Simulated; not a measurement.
The system is SrAg5.

```
Ag Sr
1.0
     5.67500    0.00000    0.00000
    -2.83750    4.91469    0.00000
     0.00000    0.00000    4.61900
Ag Sr
5 1
Direct
  0.00000 0.50000 0.50000
  0.50000 0.50000 0.50000
  0.50000 0.00000 0.50000
  0.66667 0.33333 0.00000
  0.33333 0.66667 0.00000
  0.00000 0.00000 0.00000
```

| Property | Result |
| --- | --- |
| Program | unnamed code |
| Task | single point |
| Functional | PBE |
| Potentials or basis | built-in PAW |
| Cutoff | 420 eV (not typed: the program's choice for these potentials) |
| k mesh | 6 × 6 × 6 |
| Occupations | fermi-dirac, width 0.05 eV |
| Spin | no spin polarisation |

On this cell: pressure 2.6 GPa; largest force under 0.003 eV/Å; band gap on the k mesh none (metal or under the smearing width).

The same run follows on a disturbed copy (atoms moved at random, drawn with an rms of 0.05 Å):

```xyz
6
Lattice="5.6750 0.0000 0.0000 -2.8375 4.9147 0.0000 0.0000 0.0000 4.6190" Properties=species:S:1:pos:R:3 pbc="T T T"
Ag   -1.4297    2.3844    2.3270
Ag    1.4176    2.4499    2.2962
Ag    2.8384   -0.0086    2.2708
Ag    2.8238    1.6174    0.0267
Ag    0.0369    3.2902   -0.0372
Sr    0.0348   -0.0066   -0.0556
```

Question: What does the disturbed cell give?

Answer: The energy (extrapolated to zero smearing) moves by +4.5 meV/atom; pressure 2.7 GPa; largest force 0.386 eV/Å; band gap on the k mesh none (metal or under the smearing width).

Forces on the atoms (eV/Å):
```
Ag   0.252  0.281 -0.080
Ag  -0.045 -0.003  0.023
Ag  -0.088 -0.216  0.152
Ag   0.054  0.033 -0.297
Ag  -0.095 -0.087  0.174
Sr  -0.080 -0.008  0.028
```

Stress tensor (GPa, compression positive):
```
 2.62  0.08 -0.04
 0.08  2.63 -0.03
-0.04 -0.03  2.88
```

Time and hardware: of two timed runs behind this (PBE single point; inputs of 6 atoms), the shorter needed 5.2 s of wall time and the longer 35 s, on 2 threads of Arm Neoverse V2. Launch command: `dft run input.yaml --threads 2 --pin off --max-ram 5120MiB --backend cpu --events-out ev --progress --plain --runs-dir out`. The hosts were shared, so the times are rough. The program was a development build.
